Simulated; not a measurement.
## CsCl: a sweep of one setting

```xyz
2
Lattice="0.0000 3.5100 3.5100 3.5100 0.0000 3.5100 3.5100 3.5100 0.0000" Properties=species:S:1:pos:R:3 pbc="T T T"
Cs    0.0000    0.0000    0.0000
Cl    3.5100    3.5100    3.5100
```

Atoms are numbered in the order listed.

The cell is COD entry 9008620, as deposited and not checked against the literature; nothing was relaxed.

Spin–orbit coupling is left out, though it moves levels of the heavy atoms by tenths of an eV or more.

Theory: DFT, PBE, all-electron LAPW, scalar-relativistic.

The runs use a Γ-centred 6×6×6 k mesh, Fermi–Dirac smearing of 0.02 eV, basis error target 0.5 meV/atom, no spin polarisation. One setting is then changed at a time.

| basis error target (meV/atom) | free energy less the base's (meV/atom) | P (GPa) | gap on the mesh (eV) | cutoff chosen (eV) |
| --- | --- | --- | --- | --- |
| 0.5 (base) | 0.0 | 0.32 | 4.906 | 124 |
| 3 | 0.6 | 0.32 | 4.906 | 100 |
| 10 | 2.4 | 0.32 | 4.906 | 84 |
| 30 | 8.4 | 0.34 | 4.906 | 71 |
| 0.1 | -0.1 | 0.32 | 4.906 | 149 |

Run times: 5 timed runs behind this (inputs of 2 atoms) took 1.6 to 5.9 s of wall time each (median 2.5 s), on one thread (processor not recorded). The program was a development build.
